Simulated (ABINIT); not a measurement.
# Ge (Fd-3m) in ABINIT: a series of runs

One crystal, Ge, is run at these levels: RPBE, AM05, BLYP, LDA-Teter, PBEsol+D3; tasks: equation of state.

All numbers are computed with ABINIT 10.8.3 (patched build); they aren't measurements. Logs are shortened: lines on timing, memory, paths and dates and some standing lists are left out, and cuts for length are marked. The log counts tension as positive stress, the text compression.

**The experiment to reproduce.**

“Sub-monolayer structures of Ag overlayers on Ge(111): experimental observations and first-principles study”, 2019, arxiv:1908.00180 quotes, for a bulk crystal of Ge: bulk modulus 75.8 GPa.

How close the calculation comes is told below.

### Step 1. The structure

Symmetry: Fd-3m, No. 227, cubic system. The conventional cell has a = 5.658 Å, b = 5.658 Å, c = 5.658 Å, α = 90.00°, β = 90.00°, γ = 90.00°. Around Ge (site symmetry -43m) lie 4 Ge at 2.45 Å.

### Step 2. Equation of state, RPBE

Contents of run.abi:

```
ndtset 7
getwfk -1
scalecart1 3*0.9795861087
scalecart2 3*0.9864848297
scalecart3 3*0.9932883884
scalecart4 3*1.0000000000
scalecart5 3*1.0066227096
scalecart6 3*1.0131594038
scalecart7 3*1.0196128224

pp_dirpath "./"
pseudos "Ge.upf"

acell 3*1.0
rprim
     0.0000000000     5.3458651312     5.3458651312
     5.3458651312     0.0000000000     5.3458651312
     5.3458651312     5.3458651312     0.0000000000
ntypat 1
znucl 32
natom 2
typat 1 1
xred
     0.7500000000     0.7500000000     0.7500000000
     0.5000000000     0.5000000000     0.5000000000

ecut 1088.455450 eV

kptopt 1
ngkpt 8 8 8
nshiftk 1
shiftk 0.0 0.0 0.0

ixc 15

nband 18
occopt 3
tsmear 0.05 eV

nstep 100
tolvrs 1.0e-10

iomode 3
prtwf 1
prtden 0
prteig 0
prtebands 0
enunit 1
```

Potentials or basis: PseudoDojo NC SR PBE v0.4.1 standard.

Launch:

```sh
$ abinit run.abi > log 2>&1
```

run.abo:

```text
.Version 10.8.3 of ABINIT
 DATASET    1 : space group Fd -3 m (#227); Bravais cF (face-center cubic)
================================================================================
 Values of the parameters that define the memory need for DATASET  1.
     intxc =       0    ionmov =       0      iscf =       7    lmnmax =       6
     lnmax =       6     mgfft =      45  mpssoang =       3    mqgrid =    3001
     natom =       2  nloc_mem =       1    nspden =       1   nspinor =       1
    nsppol =       1      nsym =      48    n1xccc =    2501    ntypat =       1
    occopt =       3   xclevel =       2
       mpw =        3511          nfft =       91125          nkpt =          29
================================================================================
================================================================================
[... 61 lines left out ...]
 DATASET    7 : space group Fd -3 m (#227); Bravais cF (face-center cubic)
================================================================================
 Values of the parameters that define the memory need for DATASET  7.
     intxc =       0    ionmov =       0      iscf =       7    lmnmax =       6
     lnmax =       6     mgfft =      45  mpssoang =       3    mqgrid =    3001
     natom =       2  nloc_mem =       1    nspden =       1   nspinor =       1
    nsppol =       1      nsym =      48    n1xccc =    2501    ntypat =       1
    occopt =       3   xclevel =       2
       mpw =        3944          nfft =       91125          nkpt =          29
================================================================================
================================================================================

--------------------------------------------------------------------------------
------------- Echo of variables that govern the present computation ------------
--------------------------------------------------------------------------------
 -outvars: echo values of preprocessed input variables --------
            acell      1.0000000000E+00  1.0000000000E+00  1.0000000000E+00 Bohr
              amu      7.26100000E+01
             ecut      4.00000000E+01 Hartree
           enunit           1
           getwfk          -1
              ixc          15
           jdtset        1    2    3    4    5    6    7
         kptrlatt        8    0    0      0    8    0      0    0    8
          kptrlen1     5.92468958E+01
          kptrlen2     5.96641412E+01
          kptrlen3     6.00756310E+01
          kptrlen4     6.04815598E+01
          kptrlen5     6.08821116E+01
          kptrlen6     6.12774610E+01
          kptrlen7     6.16677739E+01
            natom           2
            nband          18
           ndtset           7
            ngfft          45      45      45
             nkpt          29
            nstep         100
             nsym          48
           ntypat           1
           occopt           3
           prtden           0
        prtebands           0
           prteig           0
            rprim1     0.0000000000E+00  5.2367352215E+00  5.2367352215E+00
                       5.2367352215E+00  0.0000000000E+00  5.2367352215E+00
                       5.2367352215E+00  5.2367352215E+00  0.0000000000E+00
            rprim2     0.0000000000E+00  5.2736148536E+00  5.2736148536E+00
                       5.2736148536E+00  0.0000000000E+00  5.2736148536E+00
                       5.2736148536E+00  5.2736148536E+00  0.0000000000E+00
            rprim3     0.0000000000E+00  5.3099857608E+00  5.3099857608E+00
                       5.3099857608E+00  0.0000000000E+00  5.3099857608E+00
                       5.3099857608E+00  5.3099857608E+00  0.0000000000E+00
            rprim4     0.0000000000E+00  5.3458651312E+00  5.3458651312E+00
                       5.3458651312E+00  0.0000000000E+00  5.3458651312E+00
                       5.3458651312E+00  5.3458651312E+00  0.0000000000E+00
            rprim5     0.0000000000E+00  5.3812692435E+00  5.3812692435E+00
                       5.3812692435E+00  0.0000000000E+00  5.3812692435E+00
                       5.3812692435E+00  5.3812692435E+00  0.0000000000E+00
            rprim6     0.0000000000E+00  5.4162135291E+00  5.4162135291E+00
                       5.4162135291E+00  0.0000000000E+00  5.4162135291E+00
                       5.4162135291E+00  5.4162135291E+00  0.0000000000E+00
            rprim7     0.0000000000E+00  5.4507126346E+00  5.4507126346E+00
                       5.4507126346E+00  0.0000000000E+00  5.4507126346E+00
                       5.4507126346E+00  5.4507126346E+00  0.0000000000E+00
          spgroup         227
           tolvrs      1.00000000E-10
           tsmear      1.83746611E-03 Hartree
            typat      1  1
           xangst1     4.1567414053E+00  4.1567414053E+00  4.1567414053E+00
                       2.7711609369E+00  2.7711609369E+00  2.7711609369E+00
           xangst2     4.1860151965E+00  4.1860151965E+00  4.1860151965E+00
                       2.7906767977E+00  2.7906767977E+00  2.7906767977E+00
           xangst3     4.2148851794E+00  4.2148851794E+00  4.2148851794E+00
                       2.8099234529E+00  2.8099234529E+00  2.8099234529E+00
           xangst4     4.2433649971E+00  4.2433649971E+00  4.2433649971E+00
                       2.8289099981E+00  2.8289099981E+00  2.8289099981E+00
           xangst5     4.2714675712E+00  4.2714675712E+00  4.2714675712E+00
                       2.8476450475E+00  2.8476450475E+00  2.8476450475E+00
           xangst6     4.2992051506E+00  4.2992051506E+00  4.2992051506E+00
                       2.8661367671E+00  2.8661367671E+00  2.8661367671E+00
           xangst7     4.3265893612E+00  4.3265893612E+00  4.3265893612E+00
                       2.8843929075E+00  2.8843929075E+00  2.8843929075E+00
            xcart1     7.8551028323E+00  7.8551028323E+00  7.8551028323E+00
                       5.2367352215E+00  5.2367352215E+00  5.2367352215E+00
            xcart2     7.9104222803E+00  7.9104222803E+00  7.9104222803E+00
                       5.2736148536E+00  5.2736148536E+00  5.2736148536E+00
            xcart3     7.9649786412E+00  7.9649786412E+00  7.9649786412E+00
                       5.3099857608E+00  5.3099857608E+00  5.3099857608E+00
            xcart4     8.0187976968E+00  8.0187976968E+00  8.0187976968E+00
                       5.3458651312E+00  5.3458651312E+00  5.3458651312E+00
            xcart5     8.0719038653E+00  8.0719038653E+00  8.0719038653E+00
                       5.3812692435E+00  5.3812692435E+00  5.3812692435E+00
            xcart6     8.1243202937E+00  8.1243202937E+00  8.1243202937E+00
                       5.4162135291E+00  5.4162135291E+00  5.4162135291E+00
            xcart7     8.1760689519E+00  8.1760689519E+00  8.1760689519E+00
                       5.4507126346E+00  5.4507126346E+00  5.4507126346E+00
             xred      7.5000000000E-01  7.5000000000E-01  7.5000000000E-01
                       5.0000000000E-01  5.0000000000E-01  5.0000000000E-01
            znucl       32.00000

================================================================================

 chkinp: Checking input parameters for consistency, jdtset=   1.

 chkinp: Checking input parameters for consistency, jdtset=   2.

 chkinp: Checking input parameters for consistency, jdtset=   3.

 chkinp: Checking input parameters for consistency, jdtset=   4.
[... 22 lines left out ...]
 Real(R)+Recip(G) space primitive vectors, cartesian coordinates (Bohr,Bohr^-1):
 R(1)=  0.0000000  5.2367352  5.2367352  G(1)= -0.0954793  0.0954793  0.0954793
 R(2)=  5.2367352  0.0000000  5.2367352  G(2)=  0.0954793 -0.0954793  0.0954793
 R(3)=  5.2367352  5.2367352  0.0000000  G(3)=  0.0954793  0.0954793 -0.0954793
 Unit cell volume ucvol=  2.8721813E+02 bohr^3
 Angles (23,13,12)=  6.00000000E+01  6.00000000E+01  6.00000000E+01 degrees

 getcut: wavevector=  0.0000  0.0000  0.0000  ngfft=  45  45  45
         ecut(hartree)=     40.000   => boxcut(ratio)=   2.08681

--- Pseudopotential description ------------------------------------------------
- pspini: atom type   1  psp file is ./Ge.upf
12 -101130 2 -1 1560                          pspcod,pspxc,lmax,lloc,mmax
     nproj     2     2     2

   1.73103769E+03                                ecore*ucvol(ha*bohr**3)
--------------------------------------------------------------------------------

================================================================================

--- !BeginCycle
iteration_state: {dtset: 1, }
solver: {iscf: 7, nstep: 100, nline: 4, wfoptalg: 0, }
tolerances: {tolvrs: 1.00E-10, }
...

     iter   Etot(hartree)      deltaE(h)  residm     vres2
 ETOT  1  -177.16473097547    -1.772E+02 1.064E+00 9.396E+01
 ETOT  2  -178.73562859523    -1.571E+00 1.338E-01 1.584E+02
 ETOT  3  -178.75333138657    -1.770E-02 1.021E-02 3.713E+01
 ETOT  4  -178.75769987662    -4.368E-03 2.242E-02 3.413E+00
 ETOT  5  -178.75813166958    -4.318E-04 4.036E-04 1.008E-02
 ETOT  6  -178.75813197523    -3.056E-07 5.310E-05 1.251E-03
 ETOT  7  -178.75813202280    -4.757E-08 1.652E-05 4.521E-04
 ETOT  8  -178.75813207947    -5.668E-08 7.788E-07 4.921E-07
 ETOT  9  -178.75813207954    -6.693E-11 8.307E-07 1.644E-08
 ETOT 10  -178.75813207955    -8.669E-12 5.325E-08 2.782E-11
[... 993 lines left out ...]
 Cartesian components of stress tensor (hartree/bohr^3)
  sigma(1 1)= -6.83630818E-05  sigma(3 2)=  0.00000000E+00
  sigma(2 2)= -6.83630818E-05  sigma(3 1)=  0.00000000E+00
  sigma(3 3)= -6.83630818E-05  sigma(2 1)=  0.00000000E+00

-Cartesian components of stress tensor (GPa)         [Pressure=  2.0113E+00 GPa]
- sigma(1 1)= -2.01131131E+00  sigma(3 2)=  0.00000000E+00
- sigma(2 2)= -2.01131131E+00  sigma(3 1)=  0.00000000E+00
- sigma(3 3)= -2.01131131E+00  sigma(2 1)=  0.00000000E+00

== END DATASET(S) ==============================================================
================================================================================

 -outvars: echo values of variables after computation  --------
            acell      1.0000000000E+00  1.0000000000E+00  1.0000000000E+00 Bohr
           etotal1    -1.7875813208E+02
           etotal2    -1.7876038619E+02
           etotal3    -1.7876221659E+02
           etotal4    -1.7876366728E+02
           etotal5    -1.7876478367E+02
           etotal6    -1.7876560376E+02
           etotal7    -1.7876615090E+02
            fcart1    -1.0283679083E-28 -8.8250158078E-46  8.8250158078E-46
                       1.0283679083E-28  8.8250158078E-46 -8.8250158078E-46
            fcart2    -4.0847051564E-28  1.0211762891E-28  3.0635288673E-28
                       4.0847051564E-28 -1.0211762891E-28 -3.0635288673E-28
            fcart3    -1.6226907382E-27  6.0850902683E-28  8.1134536911E-28
                       1.6226907382E-27 -6.0850902683E-28 -8.1134536911E-28
            fcart4    -8.0589993412E-28  4.0294996706E-28  4.0294996706E-28
                       8.0589993412E-28 -4.0294996706E-28 -4.0294996706E-28
            fcart5     3.9091689811E-28 -5.0350096477E-28  6.0357569069E-28
                      -3.9091689811E-28  5.0350096477E-28 -6.0357569069E-28
            fcart6    -8.9486158100E-28  9.9429064555E-29  2.9828719367E-28
                       8.9486158100E-28 -9.9429064555E-29 -2.9828719367E-28
            fcart7     5.2430758468E-45 -5.9279849891E-28  7.9039799855E-28
                      -5.2430758468E-45  5.9279849891E-28 -7.9039799855E-28
            rprim1     0.0000000000E+00  5.2367352215E+00  5.2367352215E+00
[... 30 lines left out ...]
           strten6    -1.1103106846E-04 -1.1103106846E-04 -1.1103106846E-04
                       0.0000000000E+00  0.0000000000E+00  0.0000000000E+00
           strten7    -6.8363081842E-05 -6.8363081842E-05 -6.8363081842E-05
                       0.0000000000E+00  0.0000000000E+00  0.0000000000E+00
           xangst1     4.1567414053E+00  4.1567414053E+00  4.1567414053E+00
                       2.7711609369E+00  2.7711609369E+00  2.7711609369E+00
           xangst2     4.1860151965E+00  4.1860151965E+00  4.1860151965E+00
                       2.7906767977E+00  2.7906767977E+00  2.7906767977E+00
           xangst3     4.2148851794E+00  4.2148851794E+00  4.2148851794E+00
                       2.8099234529E+00  2.8099234529E+00  2.8099234529E+00
           xangst4     4.2433649971E+00  4.2433649971E+00  4.2433649971E+00
                       2.8289099981E+00  2.8289099981E+00  2.8289099981E+00
           xangst5     4.2714675712E+00  4.2714675712E+00  4.2714675712E+00
                       2.8476450475E+00  2.8476450475E+00  2.8476450475E+00
           xangst6     4.2992051506E+00  4.2992051506E+00  4.2992051506E+00
                       2.8661367671E+00  2.8661367671E+00  2.8661367671E+00
           xangst7     4.3265893612E+00  4.3265893612E+00  4.3265893612E+00
                       2.8843929075E+00  2.8843929075E+00  2.8843929075E+00
             xred      7.5000000000E-01  7.5000000000E-01  7.5000000000E-01
                       5.0000000000E-01  5.0000000000E-01  5.0000000000E-01
 Calculation completed.
```

Run time: 4 min. Hardware: 1 thread of Intel Xeon 6975P-C (Granite Rapids), shared host; peak memory 0.14 GiB.

Results:

* Equilibrium volume: 24.90 Å³/atom (rough: see the caveat)
* Bulk modulus: 50 GPa (rough)

Energy against volume, from the lowest point:
| volume (Å³/atom) | energy (meV/atom) |
| --- | --- |
| 21.281 | 109.10 |
| 21.733 | 78.43 |
| 22.186 | 53.53 |
| 22.639 | 33.79 |
| 23.092 | 18.60 |
| 23.545 | 7.44 |
| 23.997 | 0.00 |

Caveat: pressures at fixed basis lie under the slope of the energies; the minimum lies near or beyond the end of the volumes run; the potentials were made for another functional, which shifts forces and pressure.

### Step 3. Equation of state, AM05

Contents of run.abi:

```
# Datasets: one volume each
ndtset 7
getwfk -1
scalecart1 3*0.9795861087
scalecart2 3*0.9864848297
scalecart3 3*0.9932883884
scalecart4 3*1.0000000000
scalecart5 3*1.0066227096
scalecart6 3*1.0131594038
scalecart7 3*1.0196128224

# Pseudopotentials
pp_dirpath "./"
pseudos "Ge.GGA_PBE-JTH.xml"

# Structure
acell 7.5601949712 7.5601949712 7.5601949712
rprim
     0.0000000000     0.7071067812     0.7071067812
     0.7071067812     0.0000000000     0.7071067812
     0.7071067812     0.7071067812     0.0000000000
ntypat 1
znucl 32
natom 2
typat 1 1
xred
     0.7500000000     0.7500000000     0.7500000000
     0.5000000000     0.5000000000     0.5000000000

# Plane-wave basis
ecut 598.650497 eV
pawecutdg 44.0
pawxcdev 0

# k points
kptopt 1
ngkpt 8 8 8
nshiftk 1
shiftk 0.0 0.0 0.0

# Exchange and correlation
ixc -120135

# Bands and occupations
nband 18
occopt 3
tsmear 0.00183747

# SCF cycle
nstep 100
tolvrs 1.0e-9

# Output
iomode 3
prtwf 1
prtden 0
prteig 0
prtebands 0
enunit 2
```

Potentials or basis: JTH PAW PBE v2.0.

Launch:

```sh
$ abinit run.abi > log 2>&1
```

Wall time 2.2 min (1 thread of Intel Xeon 6975P-C (Granite Rapids), shared host); peak memory 0.17 GiB.

It converged, with:

| Item | Value |
| --- | --- |
| Equilibrium volume | 22.95 Å³/atom |
| Bulk modulus | 65 GPa |
| Pressure derivative of the bulk modulus | 4.8 |

Energy against volume, from the lowest point:
```
volume (Å³/atom)  energy (meV/atom)
          21.281              28.11
          21.733              14.27
          22.186               5.24
          22.639               0.70
          23.092               0.00
          23.545               2.75
          23.997               8.66
```

Caveat: pressures at fixed basis lie under the slope of the energies; the PAW data sets were made with another functional, which shifts forces and pressure a little; the atomic spheres overlap.

[end of part 1 of 2]
